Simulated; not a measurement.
Ba3Zr2O7 (I4/mmm) from a database of computed structures, relaxed with r2SCAN in a plane-wave code: it is tetragonal, I4/mmm (No. 139); a = 4.203 Å, c = 21.853 Å in the conventional setting, 16.09 Å³ an atom. Ba is surrounded by 12 O at 2.97 Å; Ba is surrounded by 9 O at 2.64–2.98 Å; Zr is surrounded by 6 O at 2.09–2.13 Å; O is surrounded by 2 Zr at 2.10 Å and 4 Ba at 2.88–2.97 Å; O is surrounded by 2 Zr at 2.13 Å and 4 Ba at 2.97 Å; O is surrounded by 1 Zr at 2.09 Å and 5 Ba at 2.64–2.98 Å. The primitive cell holds 12 atoms in 193.06 Å³. Calculated for a static, non-magnetic cell.

Computed values: HSE06 (6×6×6) gives a least gap of 4.69 eV and a least direct gap of 4.85 eV. PBEsol's static dielectric constant, on its own cell and averaged over directions, is 48.5.

(1) What is the density?

(2) At what wavelength does absorption set in by HSE06, excitons left aside?

(3) As a gate dielectric 2.5 nm thick, what equivalent oxide thickness and capacitance would it have, with 3.9 for amorphous SiO₂?

Answers

(1) The cell holds 3 Ba, 2 Zr, 7 O: M = 3×137.327 + 2×91.224 + 7×15.999 = 706.42 u in V = 193.06 Å³. ρ = 1.66054 × M/V = 1.66054 × 706.42/193.06 = 6.076 g/cm³, for the static r2SCAN lattice.

(2) λ = 1239.84 eV nm/E: 264 nm for the least gap, where it needs phonons and is weak, and 256 nm for direct transitions. That lies in the ultraviolet, so by this gap the crystal is transparent to visible light.

(3) EOT = t × 3.9/κ = 2.5 × 3.9/48.5 = 0.20 nm; C/A = ε₀κ/t = 8.854 × 48.5/2.5 = 171.8 fF/µm². This takes the ideal crystal's mean κ, without interface layers; the tensor is anisotropic (26.5, 59.5, 59.5), so an oriented film differs.

The runs are scalar-relativistic, without spin-orbit coupling.

For a response run the program warns that the ground state's bands aren't all converged, so ε∞ carries an extra error.

Wall times: PBE band structure (12 atoms), 18 s; r2SCAN relaxation (12 atoms), 33 s; PBE relaxation (12 atoms), 38 s; PBEsol relaxation (12 atoms), 83 s; PBEsol phonon run, 5.8 min; HSE06 single point (12 atoms), 6.2 min. They ran on one NVIDIA H100 GPU, with 2 threads of AMD EPYC 7R13 (Zen 3). This isn't a like-for-like benchmark. The hosts were shared, so the times are rough. The program was a development build.
